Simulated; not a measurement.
Input and command of a calculation (plane waves; scalar-relativistic PAW potentials unless the input names others):

```yaml
crystal:
  lattice:
    - [3.4726609766, -1.6534608758, 0.0067293875]
    - [3.4726609766, 1.6534608758, 0.0067293875]
    - [-3.2761506508, 0.0, 5.9629900784]
  Atoms:
    - { symbol: Cu, position: [0.0, 0.0, 0.0], spin: 0.63 }
    - { symbol: Cl, position: [0.7201619763, 0.7201619763, 0.2270151065], spin: 0.19 }
    - { symbol: Cl, position: [0.2798380237, 0.2798380237, 0.7729848935], spin: 0.19 }
basis:
  ecutwfc: 500
kpoints:
  mp_grid: { grid: [10, 10, 6] }
hamiltonian:
  xc: r2scan
scf:
  occupations: { method: gaussian, width: 0.02 }
  max_iter: 60
output:
  forces: true
  eigenvalues: true
  stress: true
magnetization:
  spin_polarized: true
```

```bash
dft run input.yaml --threads 1 --pin off --max-ram 2560MiB --backend cpu --events-out ev --progress --plain --runs-dir out
```

**Question.** Will this input run?

**Answer.** The program refuses it, because of a misspelt key (the key crystal.atoms typed as Atoms). With the key spelt rightly it is accepted.

Abridged log:
```
Error: YAML parse error: error: line 6 column 3: unknown field `Atoms`, expected one of checkpoint, saddle_side, structure_sha256, lattice, periodic, space_group, setting, atoms, reduce_to_primitive, conventional_axes, supercell, defects, symmetry, host
 --> <input>:6:3
  |
4 |     - [3.4726609766, 1.6534608758, 0.0067293875]
5 |     - [-3.2761506508, 0.0, 5.9629900784]
6 |   Atoms:
  |   ^ unknown field `Atoms`, expected one of checkpoint, saddle_side, structure_sha256, lattice, periodic, space_group, setting, atoms, reduce_to_primitive, conventional_axes, supercell, defects, symmetry, host
7 |     - { symbol: Cu, position: [0.0, 0.0, 0.0], spin: 0.63 }
8 |     - { symbol: Cl, position: [0.7201619763, 0.7201619763, 0.227015…
  |
```